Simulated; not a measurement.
## Computed properties of HgI

```xyz
4
Lattice="-2.4600 2.4600 5.8050 2.4600 -2.4600 5.8050 2.4600 2.4600 -5.8050" Properties=species:S:1:pos:R:3 pbc="T T T"
Hg    0.0000    0.0000    1.3468
Hg    0.0000    0.0000   10.2632
I     0.0000    0.0000    4.0287
I     0.0000    0.0000    7.5813
```

Atom numbers follow the list: Hg1, Hg2, I3, I4.

The conventional cell has a = 4.920 Å, b = 4.920 Å, c = 11.610 Å, α = 90.00°, β = 90.00°, γ = 90.00°. Hg (atom 1) is surrounded by 1 I at 2.68 Å and 1 Hg at 2.69 Å. I (atom 3) has 1 Hg at 2.68 Å as nearest neighbours.

The cell is COD entry 1011078, as deposited and not checked against the literature; nothing was relaxed. It is an old determination, and later ones may differ.

No spin–orbit coupling, which matters for the heavy atoms here.

Levels of theory: DFT, PBE, all-electron LAPW, scalar-relativistic; DFT, PBE, PAW with the program's default frozen-core files, scalar-relativistic.

For LAPW: a Γ-centred 8×8×8 k mesh, Fermi–Dirac smearing of 0.02 eV, basis error target 0.5 meV/atom, no spin polarisation. PAW takes a cutoff of 420 eV at this cell. The runs share mesh, smearing and spin set-up. Values come from LAPW unless marked.

```
Smallest direct gap on the path                                                                                        : 1.94 eV
Löwdin charges (with 0.36 e of the cell spilling out of the atomic basis, so their sizes and signs hang on that basis) : Hg1 0.66, I3 -0.48 e
Stress xx, yy, zz (compression positive)                                                                               : 1.85, 1.85, 3.99 GPa
Pressure at this cell                                                                                                  : 25.7 kbar
Volume per atom                                                                                                        : 35.13 Å³
```

Problem. Predict this quantity. Largest force.

Solution. 0.951 eV/Å on Hg1.

Problem. Bader charges (from the PAW run): what does the calculation give?

Solution. Hg1 +0.25, I3 -0.25 e.

Problem. Predict this quantity. Band gap.

Solution. 1.54 eV, indirect from the line S0 (-0.295, 0.295, 0.295)–Γ to the line Γ–M (0.5, 0.5, -0.5).

Run times: of two timed runs behind this (inputs of 4 atoms), the shorter took 55 s of wall time and the longer 5.1 min, on one thread of Arm Neoverse V2. Launch command: `dft run input.yaml --threads 1 --pin off --max-ram 4096MiB --backend cpu --events-out ev --progress --plain --runs-dir out`. The hosts were shared with other jobs. The program was a development build.
